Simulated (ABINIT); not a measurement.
Runs of ABINIT 10.8.3 (patched build) on AlAs. The structure is cubic, space group F-43m (No. 216). The conventional cell has a = 5.661 Å, b = 5.661 Å, c = 5.661 Å, α = 90.00°, β = 90.00°, γ = 90.00°. Around As (site symmetry -43m) lie 4 Al at 2.45 Å. Al (site symmetry -43m) is surrounded by 4 As at 2.45 Å. 

```csv
task,level,potentials or basis,cutoff (eV),fine-grid cutoff,gap on the mesh (eV),pressure (GPa),V0 of scaled cells (Å³/atom),B0 (GPa)
equation of state,LDA-PZ,JTH PAW LDA v2.0 sp,544,1088.46 eV,-,-,22.35,76
band structure,BLYP,JTH PAW PBE v2.0,544,1088.46 eV,(d),4.9,-,-
equation of state,LDA-Teter,JTH PAW LDA v2.0,544,1088.46 eV,-,-,(b),75
band structure,AM05,JTH PAW PBE v2.0 sp,544,1088.46 eV,1.38,1.1,-,-
band structure,LDA,PseudoDojo NC SR LDA v0.4.1 standard,1088,-,1.35,-1.5,-,-
band structure,rPW86PBE,JTH PAW PBE v2.0 sp,544,1088.46 eV,(a),4.8,-,-
band structure,LDA,JTH PAW LDA v2.0 sp,544,1088.46 eV,(c),-1.1,-,-
```

Alike in all rows: no spin polarisation; cell as given; k mesh 8 × 8 × 8; smearing fermi-dirac 0.05 eV.

Q: Estimate the missing entries.

A: (a) 1.57; (b) 22.29; (c) 1.34; (d) 1.71.

Caveats: this set keeps more shells in the core, which shifts pressures and gaps (some runs); the PAW data sets were made with another functional, which shifts forces and pressure a little (some runs); pressures at fixed basis lie under the slope of the energies (some runs).

A k mesh can miss the band edges, and the runs leave out spin-orbit coupling on As.

The runs don't all hold the same shells in valence.

Runs at the PBE level aren't shown here.

Wall-clock times with 2 atoms in the input: rPW86PBE band structure, 18 s; LDA-PZ equation of state, 25 s; AM05 band structure, 38 s; BLYP band structure, 53 s; LDA-Teter equation of state, 80 s; LDA band structure (2 runs), 28 s to 4.1 min each. They ran on one thread of AMD EPYC 9R45 (Zen 5) or Arm Neoverse V1. Launch command: `abinit run.abi > log 2>&1`. Each time covers all that its run computed. The hosts were shared, so the times are rough.
